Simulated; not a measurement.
**KBF₄: ³⁹K NMR of the central transition**

Cell: a computed structure from the Materials Project (it need not be an observed phase), taken as it stands.

```cif
data_KBF4
_symmetry_space_group_name_H-M 'Pnma'
_symmetry_Int_Tables_number 62
_cell_length_a 8.5337
_cell_length_b 5.3624
_cell_length_c 6.9410
_cell_angle_alpha 90.000
_cell_angle_beta 90.000
_cell_angle_gamma 90.000
loop_
_atom_site_label
_atom_site_type_symbol
_atom_site_symmetry_multiplicity
_atom_site_Wyckoff_symbol
_atom_site_fract_x
_atom_site_fract_y
_atom_site_fract_z
K K 4 c 0.6831 0.2500 0.3413
B B 4 c 0.0637 0.2500 0.6891
F9 F 8 d 0.4220 0.5363 0.3071
F13 F 4 c 0.9167 0.2500 0.6001
F17 F 4 c 0.1847 0.2500 0.5523
```

One atom of each set is listed.

Method: Kohn–Sham DFT, r2SCAN, plane waves and PAW, scalar-relativistic, 500 eV cutoff, Γ-centred 3×4×3 k-points, Fermi–Dirac smearing 0.02 eV.

³⁹K has I = 3/2 and Q = 60.30 mb (Pyykkö 2018); at 7.05 T its Larmor frequency is ν₀ = 14.0 MHz. Only the quadrupole interaction is simulated: positions count from each site's isotropic chemical shift, and J coupling is left out, as are shift anisotropy and dipolar coupling, which fast spinning averages.

**Question.** Simulate the second-order pattern (fast magic-angle spinning, Gaussian broadening 0.2 kHz) of site K (12 F at 2.68–3.27 Å).

**Answer.** The calculation gives C_Q = 1.37 MHz and η = 0.83, so ν_Q = 0.684 MHz and the centre of gravity lies at -292 ppm (-4.09 kHz).

offset (kHz), height and a bar:
```
    -9.73          0 
    -9.29          4 #
    -8.84          9 ###
    -8.40         18 #####
    -7.96         20 ######
    -7.51         21 ######
    -7.07         23 #######
    -6.62         25 #######
    -6.18         27 ########
    -5.74         31 #########
    -5.29         45 #############
    -4.85        100 ##############################
    -4.41         88 ###########################
    -3.96         92 ############################
    -3.52         65 ####################
    -3.07         53 ################
    -2.63         46 ##############
    -2.19         41 ############
    -1.74         37 ###########
    -1.30         34 ##########
    -0.85         32 ##########
    -0.41         30 #########
     0.03         10 ###
     0.48          0
```

The largest force is 0.3 eV/Å, so the atoms aren't at the calculated equilibrium and relaxing them would move these values.

The run behind this (24 atoms in its input) needed 57 s on one thread of Intel Xeon Platinum 8375C (Ice Lake). Launch command: `dft run input.yaml --threads 1 --pin off --max-ram 2560MiB --backend cpu --events-out ev --progress --plain --runs-dir out`. The host was shared, so the time is rough. The program was a development build.
